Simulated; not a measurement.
NaWO3:

```
W Na O
1.0
     3.86000    0.00000    0.00000
     0.00000    3.86000    0.00000
     0.00000    0.00000    3.86000
W Na O
1 1 3
Cartesian
  1.9300 1.9300 1.9300
  0.0000 0.0000 0.0000
  1.9300 0.0000 1.9300
  0.0000 1.9300 1.9300
  1.9300 1.9300 0.0000
```

- Program: an electronic-structure code
- Task: single point
- Functional: PBE
- Potentials or basis: built-in PAW
- Cutoff: 420 eV (not typed: the program's choice for these potentials)
- k mesh: 7 × 7 × 7
- Occupations: fermi-dirac, width 0.05 eV
- Spin: no spin polarisation

On this cell: pressure 8.3 GPa; largest force zero by symmetry; band gap on the k mesh none (metal or under the smearing width).

The same run follows on a disturbed copy (atoms moved at random, drawn with an rms of 0.05 Å):

```
W Na O
1.0
     3.86000    0.00000    0.00000
     0.00000    3.86000    0.00000
     0.00000    0.00000    3.86000
W Na O
1 1 3
Direct
  0.50744 0.48994 0.48589
  0.99164 0.98578 0.99591
  0.49442 0.00230 0.50772
  0.00552 0.48519 0.50402
  0.51421 0.50232 0.00238
```

Problem. What changes?

Solution. The energy (extrapolated to zero smearing) moves by +21.0 meV/atom; pressure 9.3 GPa; largest force 2.013 eV/Å; band gap on the k mesh none (metal or under the smearing width).

Forces in eV/Å, atoms in the order of the input:
```
W   -0.320  0.889  1.778
Na   0.083  0.025 -0.073
O    0.314 -1.140 -0.388
O    0.070  0.308 -0.322
O   -0.147 -0.082 -0.994
```

Stress tensor (GPa, compression positive):
```
 8.59  0.02 -0.04
 0.02  9.22 -0.28
-0.04 -0.28  9.94
```

Caveats: an odd number of electrons without spin polarisation forces a metal; a magnetic or distorted state may lie lower.

Timing: of two timed runs behind this (PBE single point; inputs of 5 atoms), the shorter needed 1.1 s of wall time and the longer 17 s, on 2 threads of Arm Neoverse V1. Launch command: `dft run input.yaml --threads 2 --pin off --max-ram 5120MiB --backend cpu --events-out ev --progress --plain --runs-dir out`. The hosts were shared, so the times are rough. The program was a development build.
